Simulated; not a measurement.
CrCuSe2: the effect of functional

The system is CrCuSe2.

```xyz
4
Lattice="1.8380 1.0612 6.4567 -1.8380 1.0612 6.4567 0.0000 -2.1223 6.4567" Properties=species:S:1:pos:R:3 pbc="T T T"
Se    0.0000    0.0000    5.0556
Se    0.0000    0.0000   14.3144
Cu    0.0000    0.0000   16.5807
Cr    0.0000    0.0000    0.0000
```

Alike in all runs:

* Program: an electronic-structure code
* Task: band structure
* Potentials or basis: all-electron LAPW, scalar-relativistic
* Cutoff: 351 eV (chosen from the basis error)
* Basis error allowed: 0.002 eV/atom
* k mesh: 9 × 9 × 9
* Occupations: fermi-dirac, width 0.05 eV
* Spin: collinear spin, ferromagnetic start
* Starting moments: [0.0, 0.0, 0.6, 3.0] μB

| functional | gap on the mesh (eV) | pressure (GPa) | largest force (eV/Å) |
| --- | --- | --- | --- |
| PBE | 0.17 | 1.8 | 0.80 |
| LDA | 0.06 | -5.9 | 0.82 |
| PBEsol | ? | ? | ? |
| r2SCAN | 0.29 | 0.9 | 0.94 |

Q: What does the run with functional PBEsol give?

A: gap on the mesh 0.11 eV; pressure -2.7 GPa; largest force 0.81 eV/Å.

Caveats: only a ferromagnetic start was run, and an antiferromagnetic order may lie lower in energy.

A k mesh can miss the band edges.

Wall-clock times with 4 atoms in the input: LDA band structure, 3.4 min; PBEsol band structure, 3.6 min; PBE band structure, 4.2 min; r2SCAN band structure, 4.3 min. They ran on 4 threads of Intel Xeon at 2.5 GHz (Skylake/Cascade Lake). The times give a sense of scale, and aren't a controlled comparison. The hosts were shared, so the times are rough. The program was a development build.
